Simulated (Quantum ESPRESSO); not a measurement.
# YSn3 under changes of volume

One of the cells (25.961 Å³/atom); the others are scaled copies at fixed shape and fractional positions:

```xyz
4
Lattice="4.7003 0.0000 0.0000 0.0000 4.7003 0.0000 0.0000 0.0000 4.7003" Properties=species:S:1:pos:R:3 pbc="T T T"
Sn    0.0000    2.3502    2.3502
Sn    2.3502    0.0000    2.3502
Sn    2.3502    2.3502    0.0000
Y     0.0000    0.0000    0.0000
```

The cell is a database's computed one.

* Program: Quantum ESPRESSO 7.5
* Functional: PBE
* Dispersion: D3(BJ)
* Potentials or basis: PseudoDojo 0.4.1 SR PBE standard
* Cutoff: 980 eV
* Density cutoff: 3918 eV
* k mesh: 6 × 6 × 6
* Occupations: fermi-dirac, width 0.05 eV
* Spin: no spin polarisation

```csv
volume (Å³/atom),energy over the lowest point (meV/atom),pressure (GPa)
24.404,?,?
24.923,2.18,1.4
25.442,0.00,0.0
25.961,1.93,-1.2
26.480,7.48,-2.2
27.000,16.30,-3.2
27.519,28.11,-4.1
```

What does the run at 24.404 Å³/atom give?

Energy over the lowest point 9.05 meV/atom; pressure 2.9 GPa.

Worked out: A Birch-Murnaghan fit of order 3 (a polynomial in V^(-2/3)) to the other rows has its minimum at 25.45 Å³/atom with B0 = V·E''(V) = 61 GPa and B' = 4.2. It gives 8.85 meV/atom at 24.404 Å³/atom, against the run's 9.05, and -dE/dV = 2.8 GPa, against 2.9.

Energies are extrapolated to zero smearing.

Caveats: pairwise dispersion overbinds metals, which lowers pressure and volume.

Time and hardware: 7 timed runs behind this (PBE+D3(BJ) single point; inputs of 4 atoms) needed 42 to 49 s of wall time each (median 44 s), on one thread of Intel Xeon Platinum 8581C (Emerald Rapids). Launch command: `OMP_NUM_THREADS=1 pw.x -in pw.in > pw.out`. The hosts were shared with other jobs.
